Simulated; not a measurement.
Space group Pmmn:1 (No. 59). a = 3.576 Å, b = 3.810 Å, c = 8.499 Å, α = 90.00°, β = 90.00°, γ = 90.00°
```tsv
atom	site	symmetry	x	y	z
Ti	2b	mm2	0.0000	0.5000	0.1111
Br	2a	mm2	0.5000	0.5000	0.3315
O	2a	mm2	0.5000	0.5000	0.9524
```

Equation of state of this TiBrO structure (not necessarily the ground state), with shape and atoms relaxed at each volume where symmetry leaves them free. Computed with DFT PBE+U+D3(BJ), scalar-relativistic, plane waves, PAW.

Plane waves to 420 eV, a k mesh through Γ of 8×8×4 on the computed 6-atom cell and Gaussian smearing (0.02 eV); U_eff Ti 4.00 eV on the d shells (Löwdin-orthogonalised atomic orbitals); collinear spin.

```tsv
V (Å³/atom)	E − E(largest V) (meV/atom)	P (GPa)	gap on mesh (eV)
16.981	31.97	7.11	2.17
17.560	11.20	4.53	2.20
18.139	-1.33	2.54	2.22
18.718	-7.59	1.06	2.25
19.297	-9.33	0.00	2.26
19.875	-8.09	-0.64	2.27
20.454	-5.09	-1.04	2.27
21.226	0.00	-1.17	2.28
```

Task: Fit a third-order Birch–Murnaghan equation to E(V).

Result: V0 = 19.32 Å³/atom, B0 = 26 GPa, B0' = 13.7. B0' is unusual or poorly fixed by this range.

The state reached may not be the lowest one.

Cost: 8 runs of about 33 core-minutes in all, on Arm Neoverse V2 (shared hosts).